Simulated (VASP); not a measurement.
# GaP: an input that fails (band gap with a hybrid functional)

GaP, F-43m (no. 216), 2 atoms in the cell.

INCAR.step1:
```
SYSTEM = GaP
ALGO = Normal ; EDIFF = 1E-5
ENCUT = 450 ; GGA = PE
GGA_COMPAT = .FALSE. ; ISIF = 2
ISMEAR = 0 ; KPAR = 4
LASPH = .TRUE. ; LCHARG = .FALSE.
LREAL = .FALSE. ; LWAVE = .TRUE.
NBANDS = 16 ; NELM = 150
PREC = Accurate ; SIGMA = 0.02
```

INCAR.step2, as INCAR.step1 but for:
```
- EDIFF = 1E-5
- LWAVE = .TRUE.
+ EDIFF = 1E-6
+ HFSCREEN = 0.2
+ ISTART = 1
+ LHFCALC = .TRUE.
+ LWAVE = .FALSE.
+ NKRED = 5
+ PRECFOCK = Fast
```

KPOINTS:
```
k-points
0
Gamma
  6 6 6
```

KPOINTS_OPT:
```
path GXWKGLUWLK,UX
6
line-mode
reciprocal
 0.0000000000  0.0000000000  0.0000000000  G
 0.5000000000  0.0000000000  0.5000000000  X

 0.5000000000  0.0000000000  0.5000000000  X
 0.5000000000  0.2500000000  0.7500000000  W

 0.5000000000  0.2500000000  0.7500000000  W
 0.3750000000  0.3750000000  0.7500000000  K

 0.3750000000  0.3750000000  0.7500000000  K
 0.0000000000  0.0000000000  0.0000000000  G

 0.0000000000  0.0000000000  0.0000000000  G
 0.5000000000  0.5000000000  0.5000000000  L

 0.5000000000  0.5000000000  0.5000000000  L
 0.6250000000  0.2500000000  0.6250000000  U

 0.6250000000  0.2500000000  0.6250000000  U
 0.5000000000  0.2500000000  0.7500000000  W

 0.5000000000  0.2500000000  0.7500000000  W
 0.5000000000  0.5000000000  0.5000000000  L

 0.5000000000  0.5000000000  0.5000000000  L
 0.3750000000  0.3750000000  0.7500000000  K

 0.6250000000  0.2500000000  0.6250000000  U
 0.5000000000  0.0000000000  0.5000000000  X
```

POSCAR:
```
GaP
1.0
    0.0000000000      2.7252500000      2.7252500000
    2.7252500000      0.0000000000      2.7252500000
    2.7252500000      2.7252500000      0.0000000000
Ga P
1 1
Direct
    0.0000000000      0.0000000000      0.0000000000
    0.7500000000      0.7500000000      0.7500000000
```

Commands (each step's output is kept before the next begins):
```
cat potpaw_PBE.64/Ga_d/POTCAR potpaw_PBE.64/P/POTCAR > POTCAR
cp INCAR.step1 INCAR
mpirun -np 4 vasp_std > vasp.out
cp INCAR.step2 INCAR
mpirun -np 4 vasp_std > vasp.out
```

VASP stops with:
```
internal error in FOCK_FCC: number of k-points incorrect 4 216 5 5 If you are not a developer, you should not encounter this problem. Please submit a bug report.
```

Cause: downsampling factor that doesn't divide the mesh.

Cost: the VASP run behind this (2 atoms in its input) lasted 10 s of wall time on 4 MPI ranks of Intel Xeon Platinum 8488C (Sapphire Rapids). The host was shared, so the time is rough.
